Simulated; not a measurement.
# Ga2AsP (R3m), frozen normal mode

Computed with an electronic-structure code, DFT LDA, scalar-relativistic, plane waves, PAW. Cutoff 420 eV, Γ-centred 12×12×12 k-points, Gaussian smearing of 0.05 eV. No spin polarisation. Energies are free energies at this smearing, counted from the undisturbed cell; pressure is positive in compression.

The starting cell (as given, not relaxed at this level; it stands at -2.5 GPa, and it needn't be the usual structure):

```
CELL_PARAMETERS angstrom
1.96511 1.13456 6.41726
-1.96511 1.13456 6.41726
0.00000 -2.26911 6.41726
ATOMIC_POSITIONS crystal
Ga 0.99756 0.99756 0.99756
Ga 0.50249 0.50249 0.50249
P 0.62502 0.62502 0.62502
As 0.12493 0.12493 0.12493
```

A zone-centre mode of this cell is frozen in: each atom moves by x times its row below, so x is the largest displacement.
```
atom ux uy uz
 Ga1   1.000  0.000  0.000
 Ga2  -0.696  0.000  0.000
  P3   0.896  0.000  0.000
 As4  -0.654  0.000  0.000
```

| x (Å) | ΔE (meV/cell) | force along the mode (eV/Å) | pressure (GPa) | gap on the mesh (eV) |
| --- | --- | --- | --- | --- |
| -0.3000 | 143.0 | 1.00 | -3.1 | 0.69 |
| -0.1500 | ? | 0.47 | ? | 0.79 |
| 0.0000 | 0.0 | 0.00 | -2.5 | 0.80 |
| 0.0375 | 2.1 | -0.11 | -2.5 | 0.80 |
| 0.0750 | 8.5 | -0.23 | -2.6 | 0.80 |
| 0.1125 | 19.2 | -0.34 | -2.6 | 0.80 |
| 0.1875 | ? | -0.59 | -2.8 | ? |
| 0.2250 | 78.7 | -0.72 | -2.9 | 0.76 |
| 0.2625 | 108.3 | -0.86 | -3.0 | 0.73 |

By symmetry 0.3000 repeats -0.3000, -0.2250 repeats 0.2250, 0.1500 repeats -0.1500, -0.0750 repeats 0.0750 in energy, with the opposite slope along the path.

(1) Give the withheld values.

## Answers

(1) ΔE (meV/cell) at x (Å) = -0.1500: 34.4; pressure (GPa) at x (Å) = -0.1500: -2.7; ΔE (meV/cell) at x (Å) = 0.1875: 54.1; gap on the mesh (eV) at x (Å) = 0.1875: 0.78.

Timing: 9 of the runs behind this (LDA single point; inputs of 4 atoms) took 1.7 to 3.4 min of wall time each (median 2.2 min), on 1 to 2 threads of AMD EPYC (Zen 3) or Arm Neoverse V1. Launch command of the longest: `dft run input.yaml --threads 2 --pin off --max-ram 5120MiB --backend cpu --events-out ev --progress --plain --runs-dir out`. The hosts were shared with other jobs. The program was a development build.
